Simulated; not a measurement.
**YSi2Os2: hydrostatic pressure series**

The calculation used DFT PBEsol, scalar-relativistic, plane waves, PAW. (420 eV cutoff, 12×12×12 k-mesh, Gaussian smearing of 0.10 eV, no spin polarisation)

Starting point, cell and atoms relaxed:

```yaml
crystal:
  lattice:
    - [-2.06347, 2.06347, 4.81894]
    - [2.06347, -2.06347, 4.81894]
    - [2.06347, 2.06347, -4.81894]
  atoms:
    - { symbol: Y, position: [0.00000, 0.00000, 0.00000] }
    - { symbol: Si, position: [0.37269, 0.37269, 0.00000] }
    - { symbol: Si, position: [0.62731, 0.62731, 0.00000] }
    - { symbol: Os, position: [0.75000, 0.25000, 0.50000] }
    - { symbol: Os, position: [0.25000, 0.75000, 0.50000] }
```

Cell and atoms are relaxed at each pressure within the symmetry of the start, at zero temperature, so transitions that lower the symmetry aren't seen. The k-mesh given is that at zero pressure and may differ at others. a, b and c are the lengths of the cell vectors above. ΔH is E + PV over the energy at zero pressure.

Spin–orbit coupling is left out, which can shift energies with elements as heavy as these.

| P (GPa) | V (Å³/atom) | V/V0 | a (Å) | b (Å) | c (Å) | α (°) | β (°) | γ (°) | ΔH (eV/atom) |
| --- | --- | --- | --- | --- | --- | --- | --- | --- | --- |
| -1 | 16.51 | 1.006 | 5.644 | 5.644 | 5.644 | 137.0 | 137.0 | 62.4 | -0.103 |
| 0 | 16.41 | 1.000 | 5.634 | 5.634 | 5.634 | 137.0 | 137.0 | 62.4 | 0.000 |
| 1 | 16.33 | 0.995 | 5.623 | 5.623 | 5.623 | 137.0 | 137.0 | 62.4 | 0.102 |
| 4 | 16.07 | 0.979 | 5.597 | 5.597 | 5.597 | 137.1 | 137.1 | 62.3 | 0.406 |
| 12 | 15.49 | 0.944 | 5.539 | 5.539 | 5.539 | 137.2 | 137.2 | 62.1 | 1.193 |
| 25 | ? | ? | ? | ? | ? | ? | ? | ? | ? |
| 50 | ? | ? | ? | ? | ? | ? | ? | ? | ? |
| 90 | 12.57 | 0.766 | 5.181 | 5.181 | 5.181 | 137.5 | 137.5 | 61.7 | 7.904 |

(1) What stands in the row for 25 GPa?

(2) What stands in the row for 50 GPa?

Results:

(1) V 14.75 Å³/atom; V/V0 0.898; a 5.459 Å; b 5.459 Å; c 5.459 Å; α 137.4 °; β 137.4 °; γ 61.8 °; ΔH 2.418 eV/atom.

(2) V 13.71 Å³/atom; V/V0 0.835; a 5.323 Å; b 5.323 Å; c 5.323 Å; α 137.3 °; β 137.3 °; γ 62.0 °; ΔH 4.633 eV/atom.

Run times: 8 of the runs behind this (inputs of 5 atoms) needed 96 s to 2.3 min of wall time each (median 1.8 min), on one thread of Arm Neoverse V2. For example: PBEsol cell relaxation, 97 s. Launch command: `dft run input.yaml --threads 1 --pin off --max-ram 2560MiB --backend cpu --events-out ev --progress --plain --runs-dir out`. The hosts were shared, so the times are rough. The program was a development build.
